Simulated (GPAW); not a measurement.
Crystal: Ge.

```
Ge
1.0
    -2.57449    2.57449    1.39741
     2.57449   -2.57449    1.39741
     2.57449    2.57449   -1.39741
Ge
2
Direct
  0.50000 0.50000 0.00000
  0.25000 0.75000 0.50000
```

This isn't the form of Ge at room conditions, which is diamond.

| Quantity | Value |
| --- | --- |
| Program | GPAW 26.7.0 |
| Task | relaxation of cell and atoms |
| Functional | PBEsol |
| Dispersion | D3(BJ) |
| Potentials or basis | PAW data sets generated in the run's folder for this functional |
| Cutoff | 600 eV |
| Basis | pw |
| k mesh | 11 × 11 × 11 |
| Occupations | fermi-dirac, width 0.05 eV |
| Spin | no spin polarisation |

At the start: pressure -3.7 GPa; volume 18.52 Å³/atom.

How do energy, volume and symmetry change on relaxing?

Over 4 steps the energy falls by 10.0 meV/atom and the volume is 17.68 Å³/atom (-4.5 %); space group I4_1/amd (No. 141, to 0.05 Å).

The path:
```
step  energy change (eV)  largest force (eV/Å)  pressure (GPa)  volume (Å³)
   1              0.0000                0.0000           -3.69        37.05
   2             -0.0070                0.0000           -3.02        36.71
   3             -0.0199                0.0000            0.20        35.29
   4             -0.0199                0.0000           -0.01        35.37
```

Final structure:
```
CELL_PARAMETERS angstrom
-2.53627 2.53627 1.37452
2.53627 -2.53627 1.37452
2.53627 2.53627 -1.37452
ATOMIC_POSITIONS crystal
Ge 0.50000 0.50000 0.00000
Ge 0.25000 0.75000 0.50000
```

Caveat: the real-space grid changes only in steps as the cell moves; pairwise dispersion overbinds metals, which lowers pressure and volume.

Run time: the PBEsol+D3(BJ) cell relaxation behind this (2 atoms in its input) took 96 s of wall time on one thread of Arm Neoverse V2. The host was shared, so the time is rough.
